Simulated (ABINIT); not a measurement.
Li2S:

```
S Li
1.0
     0.00000    2.84450    2.84450
     2.84450    0.00000    2.84450
     2.84450    2.84450    0.00000
S Li
1 2
Direct
  0.00000 0.00000 0.00000
  0.75000 0.75000 0.75000
  0.25000 0.25000 0.25000
```

Base run:

| Quantity | Value |
| --- | --- |
| Program | ABINIT 10.8.3 (patched build) |
| Functional | r2SCAN |
| Potentials or basis | JTH PAW PBE v2.0 |
| Cutoff | 653 eV |
| k mesh | 5 × 5 × 5 |
| Occupations | fermi-dirac, width 0.05 eV |
| Spin | no spin polarisation |

Its results: band gap on the k mesh 4.18 eV, indirect (least direct gap 4.95 eV); pressure -0.1 GPa.

**Question.** The run is repeated on the same cell with these changes: functional from r2SCAN to PBE; cutoff from 653 eV to 544 eV; fine-grid cutoff from 1251.72 eV to 1088.46 eV. What comes out?

**Answer.** Band gap on the k mesh 3.67 eV, indirect (least direct gap 4.27 eV); pressure 0.0 GPa.

Caveats: an odd mesh through Γ misses points on the zone boundary, where band edges often lie; the PAW data sets were made with another functional, which shifts forces and pressure a little (some runs).

Wall-clock times with 3 atoms in the input: PBE single point, 4.5 s on one thread of Intel Xeon 6975P-C (Granite Rapids); r2SCAN single point, 26 s on one thread of Arm Neoverse V2. Launch command: `abinit run.abi > log 2>&1`. The times give a sense of scale, and aren't a controlled comparison. The hosts were shared with other jobs.
